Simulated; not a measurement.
The system is In.

```
In
1.0
     1.66964    0.96397    8.20746
    -1.66964    0.96397    8.20746
     0.00000   -1.92793    8.20746
In
3
Direct
  0.22199 0.22199 0.22199
  0.77801 0.77801 0.77801
  0.00000 0.00000 0.00000
```

This isn't the form of In at room conditions, which is tetragonal.

Base run:

- Program: an electronic-structure code
- Functional: LDA
- Potentials or basis: all-electron LAPW, scalar-relativistic
- Cutoff: 154 eV
- Density cutoff: 617 eV
- Basis error allowed: 0.002 eV/atom
- k mesh: 9 × 9 × 9
- Occupations: fermi-dirac, width 0.05 eV
- Spin: no spin polarisation

Its results: pressure -2.7 GPa; largest force 0.033 eV/Å.

Q: The run is repeated on the same cell with these changes: functional from LDA to r2SCAN. What comes out?

A: Pressure 0.0 GPa; largest force 0.013 eV/Å.

Not every run made on this cell is shown here.

Wall-clock times with 3 atoms in the input: LDA band structure, 18 s; r2SCAN band structure, 22 s. They ran on 2 threads of Arm Neoverse V1. This isn't a like-for-like benchmark. The hosts were shared, so the times are rough. The program was a development build.
